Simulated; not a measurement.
Method: DFT PBE, scalar-relativistic, plane waves, PAW. All cells share a 420 eV cutoff and Γ-centred k meshes spaced at most about 0.3 Å⁻¹ (about 0.25 or finer for metals, 2π included). No spin polarisation.

All energies are static (0 K, no zero-point motion).

Two forms of Ge₂Mo were relaxed alike.

A.

Space group P4/nmm:1 (No. 129). a = 4.426 Å, b = 4.426 Å, c = 5.475 Å, α = 90.00°, β = 90.00°, γ = 90.00°
| atom | site | symmetry | x | y | z |
| --- | --- | --- | --- | --- | --- |
| Ge | 4f | 2mm. | 0.5000 | 0.5000 | 0.7294 |
| Mo | 2c | 4mm | 0.5000 | 0.0000 | 0.9762 |

B.

Space group P6_3/mmc (No. 194). a = 2.867 Å, b = 2.867 Å, c = 15.585 Å, α = 90.00°, β = 90.00°, γ = 120.00°
| atom | site | symmetry | x | y | z |
| --- | --- | --- | --- | --- | --- |
| Ge | 4f | 3m. | 0.3333 | 0.6667 | 0.6063 |
| Mo | 2c | -6m2 | 0.3333 | 0.6667 | 0.2500 |

Question: Which form is favoured at zero pressure, and by what margin per atom?

Answer: A is lower, by 222 meV/atom. A has space group P4/nmm (No. 129), 17.9 Å³/atom and no gap on its mesh; B has Ge and Mo ordered on hcp sites, space group P6_3/mmc (No. 194), 18.5 Å³/atom and no gap. Counting Ge atoms around Mo (those within 1.25 times the shortest such distance or 1.15 times the sum of covalent radii), A has Mo 8 and B has Mo 6. A holds Ge–Ge pairs (shortest 2.51 Å); in B the shortest Ge–Ge distance is 2.87 Å, near bonding range too. Even the lower one lies +0.07 eV/atom against the reference forms of the elements (uncorrected), so neither is stable at this level. Both come from invented guesses. The lowest form computed isn't among them: it has space group Pnma (No. 62), 16.0 Å³/atom, is reached from a cell as deposited in COD and lies 229 meV/atom below the best shown.

Cells relaxed within their symmetry can be saddle points. Some types were kept out of the candidates beforehand, so the set may lack a known form.
